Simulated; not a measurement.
## Bi on an As site in AlAs

All numbers below come from DFT PBE, scalar-relativistic, plane waves, PAW. Settings: 420 eV cutoff, 2×2×2 k-mesh, shifted by half a step, Gaussian smearing of 0.01 eV, collinear spin in charge +1, -1 alone.

Host crystal, relaxed:

```
Al As
1.0
     4.04165    0.00000    0.00000
    -2.02083    3.50017    0.00000
     0.00000    0.00000    6.64117
Al As
2 2
Direct
  0.33333 0.66667 0.00070
  0.66667 0.33333 0.50070
  0.33333 0.66667 0.37530
  0.66667 0.33333 0.87530
```

Supercell of 36 atoms, rows in host cell vectors: -1 1 -1; 2 1 -1; -1 -2 -1. Atoms relax at the host's cell from a start displaced at random by 0.05 Å near the defect, so other minima may exist. The cell is small, so energies carry finite-size errors of tenths of an eV. The host's Kohn–Sham gap is 1.70 eV.

Spin-orbit coupling is left out, which matters for the bands and energies of heavy elements. Starting moments were lost in some runs.

Defect: Bi on an As site at (0.333, 0.667, 0.375) of the host cell, charge 0.

(1) Give the relaxed supercell.

Results:

(1)
```
Al Bi As
1.0
    -6.06248    3.50017   -6.64117
     6.06248    3.50017   -6.64117
     0.00000   -7.00035   -6.64117
Al Bi As
18 1 17
Direct
  0.45408 0.12123 0.45415
  0.77528 0.11203 0.11022
  0.11015 0.44250 0.44494
  0.77524 0.77734 0.44493
  0.44484 0.44245 0.11024
  0.11018 0.11205 0.77536
  0.77751 0.44469 0.77760
  0.11082 0.77806 0.11099
  0.44481 0.77732 0.77539
  0.03560 0.05927 0.39211
  0.39206 0.05920 0.03564
  0.72421 0.39145 0.38883
  0.39194 0.70286 0.39210
  0.05471 0.38875 0.05479
  0.72426 0.05592 0.72430
  0.38877 0.39141 0.72430
  0.72154 0.72187 0.05482
  0.05470 0.72190 0.72164
  0.31969 0.98693 0.31972
  0.65444 0.98598 0.98436
  0.98424 0.32165 0.31891
  0.65433 0.65151 0.31892
  0.31884 0.32158 0.98435
  0.98431 0.98602 0.65449
  0.65268 0.31983 0.65273
  0.98578 0.65303 0.98592
  0.31882 0.65146 0.65448
  0.92503 0.92904 0.26196
  0.26181 0.92901 0.92515
  0.60088 0.26805 0.26352
  0.26183 0.59222 0.26191
  0.93019 0.26352 0.93026
  0.60087 0.93059 0.60098
  0.26344 0.26805 0.60093
  0.59632 0.59735 0.93027
  0.93015 0.59738 0.59642
```
Around the defect: 3 Al at 2.66 Å, 1 Al at 2.68 Å. The run ended with a moment of 0.00 μB (no spin polarisation).

This wurtzite form isn't the usual stable structure of the compound.

Wall time of the runs with 36 atoms in the input, where recorded: PBE single point, 5.8 s on 4 threads of Intel Xeon 6975P-C (Granite Rapids); PBE relaxation (3 runs), 2.4 to 6.7 min each on 4 threads of Arm Neoverse V1. Launch command: `dft run input.yaml --threads 4 --pin off --max-ram 10240MiB --backend cpu --events-out ev --progress --plain --runs-dir out`. Each time covers all that its run computed. The machines were shared with other jobs. The program was a development build.
